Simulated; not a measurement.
The system is CuO.

```xyz
4
Lattice="1.9910 -2.1536 0.0000 1.9910 2.1536 0.0000 0.0000 0.0000 5.1559" Properties=species:S:1:pos:R:3 pbc="T T T"
Cu    0.9955   -1.0768    0.0000
Cu    0.9955    1.0768    2.5780
O     1.9910    0.0000    1.2890
O     1.9910    0.0000    3.8669
```

Measurements of this composition are mostly on another form, of space group No. 15.

Program: an electronic-structure code. Alike in all runs: potentials or basis built-in PAW; no spin polarisation; cell as given; smearing fermi-dirac 0.05 eV.

Problem. Order these runs on this cell by their pressure, lowest first.
A. level LDA+U; U Cu d U = 4.5 eV; k mesh 9 × 9 × 5; cutoff (eV) 420; points for each segment of the path 14; hubbard projectors ortho-atomic (the default); double counting fll (the default); mesh quality not flagged
B. level LDA; k mesh 9 × 9 × 5; cutoff (eV) 420; points for each segment of the path 14; mesh quality not flagged
C. level PBEsol+U; U Cu d U = 5.3 eV; k mesh 9 × 9 × 5; cutoff (eV) 420; points for each segment of the path 14; hubbard projectors ortho-atomic (the default); double counting fll (the default); mesh quality not flagged
D. level r2SCAN; k mesh 5 × 5 × 3; cutoff (eV) 500; mesh quality coarse
E. level BLYP; k mesh 5 × 5 × 3; cutoff (eV) 420; mesh quality coarse

Solution. B (-12.2 GPa), A (-9.8 GPa), D (-5.1 GPa), C (-3.2 GPa), E (7.0 GPa).

Caveats: some runs use coarse meshes; the run has no spin polarisation; the PAW data sets come from PBE, with cores solved anew for the run's functional, which leaves a small shift of forces and pressure; U without spin polarisation on a metal has little footing (some runs); the density of states is complete only up to the lowest level of the last band computed (some runs); the potentials were made for another functional, which shifts forces and pressure (some runs).

Not every run made on this cell is shown here.

Timing: 5 timed runs behind this (inputs of 4 atoms) took 2.9 to 8.9 s of wall time each (median 7.3 s), on 2 threads of Arm Neoverse V1 or Arm Neoverse V2. Among them: PBEsol+U band structure, 7.3 s; LDA band structure, 7.5 s; LDA+U band structure, 8.9 s. Launch command: `dft run input.yaml --threads 2 --pin off --max-ram 5632MiB --backend cpu --events-out ev --progress --plain --runs-dir out`. The times give a sense of scale, and aren't a controlled comparison. The hosts were shared, so the times are rough. The program was a development build.
